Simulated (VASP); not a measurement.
# GaP (P6_3mc) in VASP: settings compared, part 2 of 2

VASP 6.6.1. Earlier steps stand in the parts before.

**4. Phonons, PBE**

Input file POSCAR:

```
GaP
1.0
    3.8417188846      0.0000000000      0.0000000000
   -1.9208594423      3.3270261483      0.0000000000
    0.0000000000      0.0000000000      6.3329327300
Ga P
2 2
Direct
    0.3333333333      0.6666666667      0.0000544900
    0.6666666667      0.3333333333      0.5000544900
    0.3333333333      0.6666666667      0.3739455100
    0.6666666667      0.3333333333      0.8739455100
```

Input file INCAR.step1:

```
SYSTEM = GaP
  PREC = Accurate
  ENCUT = 600
  EDIFF = 1E-8
  ISMEAR = -1
  SIGMA = 0.05
  LREAL = .False.
  LASPH = .True.
  NELM = 80
  ALGO = Normal
  ISIF = 3
  LWAVE = .False.
  LCHARG = .False.
  GGA = PE
  IBRION = 2
  NSW = 40
  EDIFFG = -0.002
```

Input file INCAR.step2:

```
SYSTEM = GaP
  PREC = Accurate
  ENCUT = 600
  EDIFF = 1E-8
  ISMEAR = -1
  SIGMA = 0.05
  LREAL = .False.
  LASPH = .True.
  NELM = 80
  ALGO = Normal
  ISIF = 2
  LWAVE = .False.
  LCHARG = .False.
  GGA = PE
  IBRION = 8
  NSW = 1
```

Input file KPOINTS:

```
Automatic mesh
0
Gamma
  6 6 3
  0 0 0
```

Potentials or basis: VASP PAW PBE potentials, release 64 (Ga_d, P).

The run is started by

```console
cat potpaw_PBE.64/Ga_d/POTCAR potpaw_PBE.64/P/POTCAR > POTCAR
cp INCAR.step1 INCAR
mpirun -np 1 vasp_std > vasp.out
cp CONTCAR POSCAR
cp INCAR.step2 INCAR
mpirun -np 1 vasp_std > vasp.out
```

OUTCAR:

```text
SYSTEM = GaP
   PREC = Accurate
   ENCUT = 600
   EDIFF = 1E-8
   ISMEAR = -1
   LREAL = .False.
   LASPH = .True.
   NELM = 80
   ISIF = 2
   GGA = PE
   IBRION = 8
   NSW = 1

 ion  position               nearest neighbor table
   1  0.333  0.667  1.000-   4 2.38   4 2.38   4 2.38   3 2.39
   2  0.667  0.333  0.500-   3 2.38   3 2.38   3 2.38   4 2.39
   3  0.333  0.667  0.374-   2 2.38   2 2.38   2 2.38   1 2.39
   4  0.667  0.333  0.874-   1 2.38   1 2.38   1 2.38   2 2.39

  LATTYP: Found a hexagonal cell.
 ALAT       =     3.8818801390
 C/A-ratio  =     1.6472180869

  Lattice vectors:

 A1 = (   3.8818801390,   0.0000000000,   0.0000000000)
 A2 = (  -1.9409400695,   3.3618068149,   0.0000000000)
 A3 = (   0.0000000000,   0.0000000000,   6.3943031762)

Analysis of symmetry for initial positions (statically):
=====================================================================
 Subroutine PRICEL returns:
 Original cell was already a primitive cell.

 Routine SETGRP: Setting up the symmetry group for a
 hexagonal supercell.

 Subroutine GETGRP returns: Found 12 space group operations
 (whereof  6 operations were pure point group operations)
 out of a pool of 24 trial point group operations.

[... 564 lines left out ...]
  ---------------------------------------------------
  free energy    TOTEN  =        -0.05950920 eV

  energy without entropy =       -0.05950920

------------------------ aborting loop because EDIFF is reached ----------------------------------------

 INTERNAL STRAIN TENSOR  FOR ION    3  DIRECTION 3   (eV/Angst):
 -----------------------------------------------------------------------------
     3.95176  0.00000  0.00000
    -0.00000  3.95176  0.00000
     0.00000  0.00000 -7.00128

 INTERNAL STRAIN TENSOR FOR ION    4 for displacements in x,y,z  (eV/Angst):
          X           Y           Z          XY          YZ          ZX
  --------------------------------------------------------------------------------
  x     0.00000    -0.00000     0.00000     6.37461    -0.00000     4.51621
  y     6.37461    -6.37461     0.00000     0.00000     4.01520     0.00000
  z     3.95176     3.95176    -7.00128     0.00000     0.00000     0.00000

 SECOND DERIVATIVES (NOT SYMMETRIZED)
 ------------------------------------
               1X          1Y          1Z          2X          2Y          2Z          3X          3Y          3Z          4X          4Y          4Z
  1X    -9.025173    0.000000   -0.000000   -0.369135   -0.000000    0.000000    0.727151   -0.000000    0.000000    8.667157    0.000000    0.000000
  1Y     0.000000   -9.025173    0.000000    0.000000   -0.369135    0.000000    0.000000    0.727151    0.000000    0.000000    8.667157    0.000000
  1Z     0.000000    0.000000  -11.161905    0.000000    0.000000    1.955779    0.000000    0.000000    5.308669    0.000000    0.000000    3.897458
  2X    -0.369135   -0.000000    0.000000   -9.025173    0.000000   -0.000000    8.667157    0.000000   -0.000000    0.727151   -0.000000    0.000000
  2Y     0.000000   -0.369135   -0.000000   -0.000000   -9.025173    0.000000    0.000000    8.667157   -0.000000    0.000000    0.727151    0.000000
  2Z     0.000000    0.000000    1.955779   -0.000000    0.000000  -11.161905    0.000000    0.000000    3.897458    0.000000   -0.000000    5.308669
  3X     0.725128   -0.000000   -0.000000    8.663215    0.000000    0.000000   -9.457244    0.000000    0.000000    0.068900   -0.000000    0.000000
  3Y     0.000000    0.725128    0.000000    0.000000    8.663215    0.000000    0.000000   -9.457244    0.000000    0.000000    0.068900    0.000000
  3Z     0.000000    0.000000    5.278708    0.000000   -0.000000    3.915570    0.000000    0.000000  -11.643058    0.000000    0.000000    2.448780
  4X     8.663215    0.000000    0.000000    0.725128   -0.000000    0.000000    0.068900    0.000000    0.000000   -9.457244    0.000000    0.000000
  4Y     0.000000    8.663215   -0.000000   -0.000000    0.725128    0.000000    0.000000    0.068900    0.000000    0.000000   -9.457244    0.000000
  4Z     0.000000    0.000000    3.915570    0.000000    0.000000    5.278708    0.000000    0.000000    2.448780    0.000000    0.000000  -11.643058

 Eigenvectors and eigenvalues of the dynamical matrix
 ----------------------------------------------------

   1 f  =   10.582899 THz    66.494316 2PiTHz  353.007514 cm-1    43.767334 meV
             X         Y         Z           dx          dy          dz
     -0.000000  2.241205  6.394038     0.000000   -0.000000   -0.077668
      1.940940  1.120602  3.196886     0.000000   -0.000000    0.077668
     -0.000000  2.241205  2.391735    -0.000000    0.000000    0.702828
      1.940940  1.120602  5.588886    -0.000000    0.000000   -0.702828
[... 71 lines left out ...]
  12 f/i=    0.003043 THz     0.019121 2PiTHz    0.101510 cm-1     0.012586 meV
             X         Y         Z           dx          dy          dz
     -0.000000  2.241205  6.394038    -0.000000   -0.000000    0.588273
      1.940940  1.120602  3.196886    -0.000000   -0.000000    0.588273
     -0.000000  2.241205  2.391735    -0.000000   -0.000000    0.392346
      1.940940  1.120602  5.588886    -0.000000   -0.000000    0.392346

--------------------------------------------------------------------------------------------------------

 ELASTIC MODULI CONTR FROM IONIC RELAXATION (kBar)
 Direction    XX          YY          ZZ          XY          YZ          ZX
 --------------------------------------------------------------------------------
 XX        -229.7939     99.3937    115.6575     -0.0000      0.0000     -0.0000
 YY          99.3937   -229.7939    115.6575      0.0000     -0.0000      0.0000
 ZZ         115.6575    115.6575   -205.1631     -0.0000     -0.0000     -0.0000
 XY          -0.0000      0.0000     -0.0000   -164.5938     -0.0000      0.0000
 YZ          -0.0000     -0.0000     -0.0000     -0.0000    -65.2941      0.0000
 ZX          -0.0000      0.0000     -0.0000      0.0000      0.0000    -81.6705
 --------------------------------------------------------------------------------
```

OUTCAR.step1:

```text
SYSTEM = GaP
   PREC = Accurate
   ENCUT = 600
   EDIFF = 1E-8
   ISMEAR = -1
   LREAL = .False.
   LASPH = .True.
   NELM = 80
   ISIF = 3
   GGA = PE
   IBRION = 2
   NSW = 40
   EDIFFG = -0.002

[... 430 lines left out ...]
 fundamental gap:      1.2792148502
 Fermi energy:         5.1018628408

 k-point     1 :       0.0000    0.0000    0.0000
  band No.  band energies     occupation
      1     -10.2319      2.00000
      2     -10.1595      2.00000
      3     -10.1551      2.00000
      4     -10.1551      2.00000
      5     -10.1420      2.00000
      6     -10.1420      2.00000
[... 370 lines left out ...]
  FREE ENERGIE OF THE ION-ELECTRON SYSTEM (eV)
  ---------------------------------------------------
  free  energy   TOTEN  =       -18.1945425371 eV

  energy  without entropy=      -18.1945424291  energy(sigma->0) =      -18.19454248

 reached required accuracy - stopping structural energy minimisation
```

Run time: 9.2 min. Hardware: 1 thread of AMD EPYC 9R45 (Zen 5), shared host; peak memory 0.47 GiB.

Results:

```yaml
Relaxed_volume: 20.86 Å³/atom
Relaxed_cell: a = 3.882 Å, b = 3.882 Å, c = 6.394 Å, α = 90.00°, β = 90.00°, γ = 120.00°
Space_group_after_relaxing_to_0.05_Å: P6_3mc (No. 186)
Highest_phonon_frequency_at_Γ_LO-TO_splitting_left_out: 353 cm⁻¹
```

Step by step:
```
step  energy change (eV)  largest force (eV/Å)  pressure (GPa)  volume (Å³)
   1              0.0000                0.0049            2.49        80.94
   2             -0.0146                0.0162           -1.09        84.68
   3             -0.0188                0.0098            0.00        83.44
   4             -0.0188                0.0101           -0.04        83.49
   5             -0.0189                0.0028            0.02        83.43
   6             -0.0189                0.0024            0.03        83.43
   7             -0.0189                0.0008            0.00        83.45
```

Final structure:
```xyz
4
Lattice="3.8819 0.0000 0.0000 -1.9409 3.3618 0.0000 0.0000 0.0000 6.3943" Properties=species:S:1:pos:R:3 pbc="T T T"
Ga    0.0000    2.2412    6.3940
Ga    1.9409    1.1206    3.1969
P     0.0000    2.2412    2.3917
P     1.9409    1.1206    5.5889
```

Phonon frequencies in cm⁻¹ (negative: imaginary):
```
              q point                              frequencies
(0.000, 0.000, 0.000)  0 0 0 77 77 224 334 334 342 345 345 353
```

**5. Elastic constants, PBE**

POSCAR is that of step 4.

Input file INCAR.step1:

```
SYSTEM = GaP
PREC = Accurate
ENCUT = 600
EDIFF = 1E-8
ISMEAR = -1
SIGMA = 0.05
LREAL = .False.
LASPH = .True.
NELM = 100
ALGO = Normal
ISIF = 3
LWAVE = .False.
LCHARG = .False.
GGA = PE
IBRION = 2
NSW = 40
EDIFFG = -0.002
```

Input file INCAR.step2:

```
SYSTEM = GaP
PREC = Accurate
ENCUT = 600
EDIFF = 1E-8
ISMEAR = -1
SIGMA = 0.05
LREAL = .False.
LASPH = .True.
NELM = 100
ALGO = Normal
ISIF = 3
LWAVE = .False.
LCHARG = .False.
GGA = PE
IBRION = 6
NFREE = 2
POTIM = 0.015
NSW = 1
```

KPOINTS is that of step 4.

The run is started by

```console
cat potpaw_PBE.64/Ga_d/POTCAR potpaw_PBE.64/P/POTCAR > POTCAR
cp INCAR.step1 INCAR
mpirun -np 1 vasp_std > vasp.out
cp CONTCAR POSCAR
cp INCAR.step2 INCAR
mpirun -np 1 vasp_std > vasp.out
```

Wall time 13 min (1 thread of AMD EPYC 9R45 (Zen 5), shared host); peak memory 0.33 GiB.

The run converged. Its results:

- Relaxed volume: 20.86 Å³/atom
- Relaxed cell: a = 3.882 Å, b = 3.882 Å, c = 6.394 Å, α = 90.00°, β = 90.00°, γ = 120.00°
- Space group after relaxing (to 0.05 Å): P6_3mc (No. 186)
- Voigt bulk modulus: 76 GPa
- Highest phonon frequency at Γ, LO-TO splitting left out: 353 cm⁻¹

The path:
```csv
step,energy change (eV),largest force (eV/Å),pressure (GPa),volume (Å³)
1,0.0000,0.0049,2.49,80.94
2,-0.0146,0.0162,-1.09,84.68
3,-0.0188,0.0098,0.00,83.44
4,-0.0188,0.0101,-0.04,83.49
5,-0.0189,0.0028,0.02,83.43
6,-0.0189,0.0024,0.03,83.43
7,-0.0189,0.0008,0.00,83.45
```

Final structure:
```
CELL_PARAMETERS angstrom
3.88188 0.00000 0.00000
-1.94094 3.36181 0.00000
0.00000 0.00000 6.39430
ATOMIC_POSITIONS crystal
Ga 0.33333 0.66667 0.99996
Ga 0.66667 0.33333 0.49996
P 0.33333 0.66667 0.37404
P 0.66667 0.33333 0.87404
```

Phonon frequencies in cm⁻¹ (negative: imaginary):
```tsv
q point	frequencies
(0.000, 0.000, 0.000)	0 0 0 77 77 224 334 334 342 345 345 353
```

Elastic tensor in Voigt notation (GPa, in the Cartesian axes of the cell as first typed):
```
151  47  29   0   0   0
 47 151  29   0   0   0
 29  29 175   0   0   0
  0   0   0  42   0   0
  0   0   0   0  42   0
  0   0   0   0   0  52
```

Clamped-ion elastic tensor (GPa):
```
175  36  18   0   0   0
 36 175  18   0   0   0
 18  18 196   0   0   0
  0   0   0  50   0   0
  0   0   0   0  50   0
  0   0   0   0   0  70
```

**6. The reference run**

An earlier run on the cell as given: functional PBEsol; potentials or basis VASP PAW PBE potentials, release 64 (Ga_d, P); cutoff 520 eV; k mesh 8 × 8 × 4; occupations fermi-dirac, width 0.05 eV; no spin polarisation.

* Pressure: -0.7 GPa
* Band gap on the k mesh: 1.28 eV, direct
